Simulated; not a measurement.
Free-standing chains of the atoms of MgTe, named by their start (strip: triangular double chain, ladder: square double chain); atoms and period are relaxed, and energies count from relaxed bulk MgTe (F-43m, not its usual structure, 34.48 Å³/atom, gap on the mesh 2.33 eV).

Computed with an electronic-structure code, DFT PBE, scalar-relativistic, plane waves, PAW.

Cutoff 420 eV; k points 1×1×24 on the computed 2-atom cell (Γ-centred); Gaussian smearing, width 0.05 eV; collinear spin from starting moments 0.5 0.5 μB.

Start (strip chain):

```
Mg Te
1.0
    11.30000    0.00000    0.00000
     0.00000    9.30000    0.00000
     0.00000    0.00000    2.68896
Mg Te
1 1
Cartesian
  4.5085 4.6500 0.0000
  6.7915 4.6500 1.3445
```

Question: Give the relaxed structure and its energy.

Answer: The free energy falls by 308 meV/atom.

| Property | Result |
| --- | --- |
| excess energy (eV per host atom) | 1.210 |
| period (Å) | 2.966 |
| gap on the mesh (eV) | 0 |
| highest filled level or Fermi level under vacuum (eV) | 4.44 |
| size of the moment (μB per cell) | 0.10 |

Relaxed structure:
```
Mg Te
1.0
    11.30000    0.00000    0.00000
     0.00000    9.30000    0.00000
     0.00000    0.00000    2.96597
Mg Te
1 1
Direct
  0.38842 0.50000 0.00000
  0.61158 0.50000 0.50000
```

Spin-orbit coupling is left out, which matters for the bands of heavy elements.

Each run keeps its start's symmetry and one magnetic start, so lower states can exist.

It took 95 s on 2 threads of Arm Neoverse V1, on a shared host, peak memory 0.56 GiB.